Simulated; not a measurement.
**LaS under changes of volume**

One of the cells (25.077 Å³/atom); the others are scaled copies at fixed shape and fractional positions:

```
CELL_PARAMETERS angstrom
0.00000 2.92700 2.92700
2.92700 0.00000 2.92700
2.92700 2.92700 0.00000
ATOMIC_POSITIONS crystal
La 0.00000 0.00000 0.00000
S 0.50000 0.50000 0.50000
```

| Property | Result |
| --- | --- |
| Program | unnamed code |
| Functional | PBEsol |
| Potentials or basis | all-electron LAPW, scalar-relativistic |
| Cutoff | 168 eV (chosen from the basis error) |
| Basis error allowed | 0.001 eV/atom |
| k mesh | 8 × 8 × 8 |
| Occupations | tetrahedron |
| Spin | no spin polarisation |
| Hubbard terms | La f U = 5 eV |

```tsv
volume (Å³/atom)	energy over the lowest point (meV/atom)	pressure (GPa)
23.572	19.55	5.2
24.074	6.59	3.0
24.575	0.34	1.0
25.077	0.00	-0.8
25.578	4.95	-2.4
26.080	?	?
26.581	28.53	-5.1
```

What does the run at 26.080 Å³/atom give?

Energy over the lowest point 14.62 meV/atom; pressure -3.8 GPa.

Worked out: A Birch-Murnaghan fit of order 3 (a polynomial in V^(-2/3)) to the other rows has its minimum at 24.85 Å³/atom with B0 = V·E''(V) = 88 GPa and B' = 4.7. It gives 14.65 meV/atom at 26.080 Å³/atom, against the run's 14.62, and -dE/dV = -3.8 GPa, against -3.8.

Energies are extrapolated to zero smearing.

Caveats: U is the effective U less J, on atomic orbitals that reach past the spheres; U without spin polarisation on a metal has little footing; with tetrahedron occupations forces and stress needn't match the slope of the energy.

Run times: 7 timed runs behind this (PBEsol+U single point; inputs of 2 atoms) took 3.1 to 3.4 s of wall time each (median 3.2 s), on 2 threads of Intel Xeon Platinum 8488C (Sapphire Rapids). Launch command: `dft run input.yaml --threads 2 --pin off --max-ram 6144MiB --backend cpu --events-out ev --progress --plain --runs-dir out`. The hosts were shared, and the program was a development build.
